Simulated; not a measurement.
Runs of the program on ZrSnTe. The structure is tetragonal, space group P4/nmm (No. 129). Conventional cell: a = 4.097 Å, b = 4.097 Å, c = 8.786 Å, α = 90.00°, β = 90.00°, γ = 90.00°. Te (site symmetry 4mm) has 5 Zr at 3.07 to 3.13 Å as nearest neighbours. Around Sn (site symmetry -4m2) lie 4 Sn at 2.90 Å and 4 Zr at 3.09 Å. Zr (site symmetry 4mm) has 5 Te at 3.07 to 3.13 Å and 4 Sn at 3.09 Å as nearest neighbours. The cell comes from a database or a generator and needn't be the stable form of this composition.

```csv
task,level,U,cell,cutoff (eV),points for each segment of the path,hubbard projectors,double counting,gap on the mesh (eV),pressure (GPa),relaxed volume (Å³/atom),largest force (eV/Å)
band structure,LDA,-,as given,420,14,-,-,none,-5.2,-,0.08
relaxation of cell and atoms,LDA+U,Zr d U = 8 eV,relaxed,420,-,ortho-atomic (the default),fll (the default),(b),0.0,25.33,0.01
band structure,BLYP,-,as given,420,14,-,-,none,(a),-,0.12
band structure,RPBE,-,as given,420,14,-,-,none,2.4,-,0.12
band structure,PBEsol,-,as given,420,14,-,-,none,-3.3,-,0.10
band structure,revPBE,-,as given,420,14,-,-,none,1.8,-,0.11
relaxation of cell and atoms,LDA+U,Zr d U = 6 eV,relaxed,420,-,ortho-atomic (the default),fll (the default),0.33,0.0,24.49,-
band structure,r2SCAN,-,as given,500,14,-,-,none,-0.1,-,0.03
```

Alike in all rows: potentials or basis built-in PAW; no spin polarisation; k mesh 5 × 5 × 3; smearing fermi-dirac 0.05 eV.

Question: Estimate the missing entries.

Answer: (a) 5.7; (b) 0.28.

Caveats: spin-orbit coupling is left out, which moves the levels of the heavy elements; the PAW data sets come from PBE, with cores solved anew for the run's functional, which leaves a small shift of forces and pressure; odd divisions of the mesh miss points on the zone boundary, where band edges often lie, so the gap on the mesh can be too wide (some runs); the plane-wave basis is chosen anew once the cell has moved, so the energies of steps on either side of that aren't comparable (some runs); the U is typed as a test and isn't derived for this compound (some runs).

A k mesh can miss the band edges, and the runs leave out spin-orbit coupling on Sn, Te, Zr.

A gap of «none» marks a metal or a gap under the smearing width.

Runs at the PBE level aren't shown here.

Wall-clock times with 6 atoms in the input: RPBE band structure, 17 s; BLYP band structure, 17 s; PBEsol band structure, 17 s; LDA+U cell relaxation (2 runs), 26 to 28 s each; LDA band structure, 28 s; revPBE band structure, 28 s; r2SCAN band structure, 31 s. They ran on 2 threads of Arm Neoverse V1. Launch command: `dft run input.yaml --threads 2 --pin off --max-ram 5632MiB --backend cpu --events-out ev --progress --plain --runs-dir out`. This isn't a like-for-like benchmark. The hosts were shared, so the times are rough. The program was a development build.
